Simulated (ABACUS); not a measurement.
Set up this calculation in ABACUS 3.10.1, as the native input.

| Property | Result |
| --- | --- |
| Task | single point |
| Functional | PBE |
| Potentials or basis | PseudoDojo NC SR 0.4.1 PBE standard |
| Cutoff | 1143 eV |
| Density cutoff | 4572 eV |
| Basis | plane waves |
| k mesh | 6 × 6 × 10 |
| Occupations | fermi-dirac, width 0.05 eV |
| Spin | no spin polarisation |
| Radial cutoff of the potentials (pseudo_rcut) | 10 bohr |
| SCF threshold on the density | 1e-08 |
| Max SCF steps | 100 |
| Eigensolver | dav |
| Mixing | broyden |
| Mixing share | 0.7 |
| Symmetry key | 1 |
| Bands | 32 |

Crystal: WO2.

```xyz
6
Lattice="4.8600 0.0000 0.0000 0.0000 4.8600 0.0000 0.0000 0.0000 2.7700" Properties=species:S:1:pos:R:3 pbc="T T T"
W     2.4380    2.4278    1.3807
W    -0.0119    0.0222    0.0146
O     3.8705    0.9980    1.4276
O     3.3940    3.3347    0.0343
O     0.9881    3.8711    1.3304
O     1.4507    1.4370   -0.0033
```

The cell isn't the ideal one: atoms moved at random, drawn with an rms of 0.05 Å.

One way to write it, as run:

INPUT

```
INPUT_PARAMETERS
suffix              WO2
calculation         scf
basis_type          pw
pseudo_dir          ./
symmetry            1
dft_functional      pbe
ecutwfc             84
pseudo_rcut         10
nspin               1
nbands              32
ks_solver           dav
smearing_method     fd
smearing_sigma      0.00367493
scf_thr             1e-08
scf_nmax            100
mixing_type         broyden
mixing_beta         0.7
cal_force           1
cal_stress          1
out_chg             1
out_pot             2
out_elf             1
```

STRU

```
ATOMIC_SPECIES
W 183.8400 W.upf
O 15.9990 O.upf

LATTICE_CONSTANT
1.8897261246

LATTICE_VECTORS
4.8600000000 0.0000000000 0.0000000000
0.0000000000 4.8600000000 0.0000000000
0.0000000000 0.0000000000 2.7700000000

ATOMIC_POSITIONS
Direct

W
0.0
2
0.5016470000 0.4995410000 0.4984630000 1 1 1
-0.0024390000 0.0045630000 0.0052700000 1 1 1

O
0.0
4
0.7964090000 0.2053450000 0.5153960000 1 1 1
0.6983600000 0.6861510000 0.0123740000 1 1 1
0.2033230000 0.7965180000 0.4802910000 1 1 1
0.2985080000 0.2956790000 -0.0011880000 1 1 1
```

KPT

```
K_POINTS
0
Gamma
6 6 10 0 0 0
```

Potentials or basis: PseudoDojo NC SR 0.4.1 PBE standard, plane waves.

Launch:

```console
$ OMP_NUM_THREADS=1 mpirun -np 4 abacus > log
```

Results of the run:

The pressure is 20.2 GPa, the largest force is 5.211 eV/Å and the band gap on the k mesh is none (metal or under the smearing width).

Caveat: there are fewer bands than atomic start orbitals, so a level may be missed at k points of high symmetry.

Run time: 96 s on 4 MPI ranks on AMD EPYC 9R45 96-Core Processor (Zen 5) (shared host), peak memory 0.88 GiB a rank.
